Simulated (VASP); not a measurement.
# RbCl: convergence, G0W0 on PBE

RbCl, Fm-3m (no. 225), 2 atoms in the cell. PBE, GW; PAW potentials Rb_sv_GW, Cl_GW (PBE set). VASP 6.6.1.

Wanted: quasiparticle gap at the zone centre within 0.05 eV; correction of the gap between the band edges on the mesh within 0.05 eV.

GW scheme: G0W0; Iterations: 1.

Correction of the gap between the band edges on the mesh: the quasiparticle gap less the starting one, each between the band edges on the mesh, wherever they lie.

POSCAR:
```
RbCl
1.0
    0.0000000000      3.2740000000      3.2740000000
    3.2740000000      0.0000000000      3.2740000000
    3.2740000000      3.2740000000      0.0000000000
Rb Cl
1 1
Direct
    0.0000000000      0.0000000000      0.0000000000
    0.5000000000      0.5000000000      0.5000000000
```

The series start from Grid for exchange (PRECFOCK): Normal; Response cutoff (eV): 100; Band count (at most all that the basis holds): filled + 1.5 x plane waves under ENCUTGW; Orbital cutoff (eV): 300; k mesh: 3 3 3; Frequency points: 48; Groups of k points: 4. Each series keeps the choices made before it, and each single choice may use up half of a tolerance. Times cover all steps of a run.

## Grid for exchange (PRECFOCK)

| Grid for exchange (PRECFOCK) | Quasiparticle gap at the zone centre (eV) | Correction of the gap between the band edges on the mesh (eV) | Time (s) |
|---|---|---|---|
| Normal | 7.635 | 2.586 | 20 |
| Fast | 7.634 | 2.586 | 14 |
| Low | 7.634 | 2.586 | 14 |

Chosen: Fast, the fastest of those that stay within half of the tolerance.

## Response cutoff (eV)

| Response cutoff (eV) | Quasiparticle gap at the zone centre (eV) | Correction of the gap between the band edges on the mesh (eV) | Time (s) |
|---|---|---|---|
| 50 | 7.364 | 2.316 | 10 |
| 75 | 7.515 | 2.466 | 14 |
| 100 | 7.634 | 2.586 | 14 |
| 130 | 7.731 | 2.682 | 23 |
| 160 | 7.805 | 2.756 | 25 |
| 200 (reference) | 7.864 | 2.815 | 41 |

Chosen: 200; the next looser run is off by more than half of the tolerance, so convergence isn't shown beyond this value.

## Band count (at most all that the basis holds)

| Band count (at most all that the basis holds) | Quasiparticle gap at the zone centre (eV) | Correction of the gap between the band edges on the mesh (eV) | Time (s) |
|---|---|---|---|
| filled + 0.15 x plane waves under ENCUTGW | 7.542 | 2.494 | 19 |
| filled + 0.3 x plane waves under ENCUTGW | 7.675 | 2.626 | 22 |
| filled + 0.6 x plane waves under ENCUTGW | 7.797 | 2.748 | 30 |
| filled + 1.0 x plane waves under ENCUTGW | 7.845 | 2.796 | 36 |
| filled + 1.5 x plane waves under ENCUTGW | 7.864 | 2.815 | 41 |
| filled + 2.0 x plane waves under ENCUTGW (reference) | 7.870 | 2.821 | 47 |

Chosen: filled + 1.5 x plane waves under ENCUTGW, the loosest value from which every tighter one stays within half of the tolerance.

## Orbital cutoff (eV)

| Orbital cutoff (eV) | Quasiparticle gap at the zone centre (eV) | Correction of the gap between the band edges on the mesh (eV) | Time (s) |
|---|---|---|---|
| 250 | 7.835 | 2.798 | 36 |
| 300 | 7.864 | 2.815 | 41 |
| 400 | 7.872 | 2.824 | 56 |
| 500 (reference) | 7.873 | 2.825 | 68 |

Chosen: 300.

## k mesh

| k mesh | Quasiparticle gap at the zone centre (eV) | Correction of the gap between the band edges on the mesh (eV) | Time (s) |
|---|---|---|---|
| 2 2 2 | 7.785 | 2.762 | 22 |
| 3 3 3 | 7.864 | 2.815 | 41 |
| 4 4 4 (reference) | 7.845 | 2.794 | 152 |

Chosen: 3 3 3.

## Frequency points

| Frequency points | Quasiparticle gap at the zone centre (eV) | Correction of the gap between the band edges on the mesh (eV) | Time (s) |
|---|---|---|---|
| 8 | 8.977 | 3.928 | 150 |
| 16 | 7.569 | 2.520 | 234 |
| 32 | 7.862 | 2.813 | 46 |
| 48 | 7.864 | 2.815 | 41 |
| 72 | 7.848 | 2.799 | 53 |
| 96 (reference) | 7.864 | 2.815 | 51 |

Chosen: 32.

## Groups of k points

| Groups of k points | Quasiparticle gap at the zone centre (eV) | Correction of the gap between the band edges on the mesh (eV) | Time (s) |
|---|---|---|---|
| 4 | 7.862 | 2.813 | 46 |
| 2 | 7.862 | 2.813 | 41 |

Chosen: 4; no other choice that stays within half of the tolerance saves 30 % of the time.

A joint check of all choices isn't shown.

## The input

INCAR.step1:
```
PREC     = Accurate       # precision mode
ENCUT    = 300            # plane-wave cutoff, eV
ISMEAR   = 0              # smearing method
SIGMA    = 0.05           # smearing width, eV
LASPH    = True           # aspherical terms in the spheres
LREAL    = False          # projectors in reciprocal space
GGA      = PE             # functional
ALGO     = Normal         # electronic algorithm
EDIFF    = 1E-8           # SCF threshold, eV
NELM     = 150            # most SCF steps
LWAVE    = True           # write WAVECAR
LCHARG   = False          # write CHGCAR
KPAR     = 4             
```

INCAR.step2, as INCAR.step1 but for:
```
- ALGO = Normal
- NELM = 150
+ ALGO = Exact
+ NELM = 1
+ ISTART = 1
+ NBANDS = 684
+ LOPTICS = True
```

INCAR.step3, as INCAR.step2 but for:
```
- ALGO = Exact
- NELM = 1
- EDIFF = 1E-8
- LWAVE = True
- LOPTICS = True
+ ALGO = EVGW0
+ NBANDSGW = 12
+ ENCUTGW = 200
+ NOMEGA = 32
+ PRECFOCK = Fast
+ LWAVE = False
+ NELMGW = 1
```

KPOINTS:
```
k-points
0
Gamma
  3 3 3
```

Commands (each step's output is kept before the next begins):
```
cat potpaw_PBE.64/Rb_sv_GW/POTCAR potpaw_PBE.64/Cl_GW/POTCAR > POTCAR
cp INCAR.step1 INCAR
mpirun -np 4 vasp_std > vasp.out
cp INCAR.step2 INCAR
mpirun -np 4 vasp_std > vasp.out
cp INCAR.step3 INCAR
mpirun -np 4 vasp_std > vasp.out
```

Limits: odd meshes miss points of the zone boundary, so the band edges on them can be other ones than on even meshes.

The chosen input took VASP 6.6.1 46 s on 4 cores (Intel Xeon 6975P-C (Granite Rapids)), a shared host.

## An input that fails: NOMEGA = 3

It runs to its end, but against the unchanged starting input it is off by 0.458 eV in the quasiparticle gap at the zone centre, 0.458 eV in the correction of the gap between the band edges on the mesh.

Frequency points: 48 becomes 3.

Changes against the starting input:
```
(step 3)
- NOMEGA = 48
+ NOMEGA = 3
```
